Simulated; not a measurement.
Computed with an electronic-structure code, DFT PBE, scalar-relativistic, plane waves, PAW. All cells share a 420 eV cutoff and Γ-centred k meshes spaced at most about 0.3 Å⁻¹ (about 0.25 or finer for metals, 2π included). No spin polarisation.

These are static total energies at zero pressure.

Two forms of CsI4 were relaxed alike.

A.

```
CELL_PARAMETERS angstrom
-2.44775 2.44775 10.01607
2.44775 -2.44775 10.01607
2.44775 2.44775 -10.01607
ATOMIC_POSITIONS crystal
Cs 0.00000 0.00000 0.00000
I 0.42046 0.42046 0.00000
I 0.57954 0.57954 0.00000
I 0.75000 0.25000 0.50000
I 0.25000 0.75000 0.50000
```

B.

```
CELL_PARAMETERS angstrom
0.00000 5.09694 5.09694
5.09694 0.00000 5.09694
5.09694 5.09694 0.00000
ATOMIC_POSITIONS crystal
Cs 0.75000 0.75000 0.75000
I 0.62435 0.12522 0.12522
I 0.12522 0.62435 0.12522
I 0.12522 0.12522 0.62435
I 0.12522 0.12522 0.12522
```

Question: Which is lower in energy, and by how much?

Answer: A is lower, by 72 meV/atom. A has space group I4/mmm (No. 139), 48.0 Å³/atom and no gap on its mesh; B has space group F-43m (No. 216), 53.0 Å³/atom and no gap. Counting I atoms around Cs (those within 1.25 times the shortest such distance or 1.15 times the sum of covalent radii, 1.27 where that leaves under three), A has Cs 8 and B has Cs 12. In A, Cs is surrounded by 8 I at 3.81 Å; around I on a site of symmetry 4mm lie 1 I at 3.19 Å and 4 Cs at 3.81 Å; around I on a site of symmetry -4m2 lie 4 I at 3.46 Å. In B, around Cs lie 12 I at 4.23 Å; I has 6 I at 3.60–3.61 Å and 3 Cs at 4.23 Å. Both come from invented guesses. The lowest form computed isn't among them: it has space group P2_1/c (No. 14), 53.2 Å³/atom, is reached from a Materials Project cell and lies 253 meV/atom below the best shown.

No dispersion correction is applied, so the spacing and binding between layers, chains or molecules are poorly described (I4/mmm), and this can change margins and order among such cells. Spin–orbit coupling, which can matter for I, is left out. In I4/mmm, F-43m an odd number of electrons in the primitive cell allows no gap without spin; a larger cell or a magnetic state could open one. A magnetic state wasn't ruled out in cells without spin, among them I4/mmm, F-43m. Cells relaxed within their symmetry can be saddle points. Some types were kept out of the candidates beforehand, so the set may lack a known form.
